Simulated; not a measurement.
A crystal relaxed with r2SCAN in a PAW code has space group Pm-3m (No. 221) and a = 3.813 Å.

```csv
atom,site,x,y,z
Cs,1a,0.0000,0.0000,0.0000
Xx,1b,0.5000,0.5000,0.5000
```

r2SCAN gives a direct gap of 3.18 eV at R. The HSE06 gap is indirect, 3.62 eV (R to X), below the direct gap of 3.66 eV at R. Meshes: r2SCAN 6×6×6, HSE06 4×4×4. r2SCAN's ε∞ is 3.4 in all directions.

Q: Which element is Xx?
A. Na
B. Cl
C. H
D. I

A: C. Xx is H: CsH (Pm-3m) from a database of computed structures. Cs is surrounded by 8 H at 3.30 Å; H is surrounded by 8 Cs at 3.30 Å.

Calculated for a static, non-magnetic cell.

Spin-orbit coupling is left out.

The meshes of the hybrids are coarse, so their gaps aren't converged to the digits shown.

Timing: 8 timed runs behind this (inputs of 2 atoms) needed 0.76 to 20 s of wall time each (median 3.9 s), on 2 threads of Arm Neoverse V1. The hosts were shared with other jobs. The program was a development build.
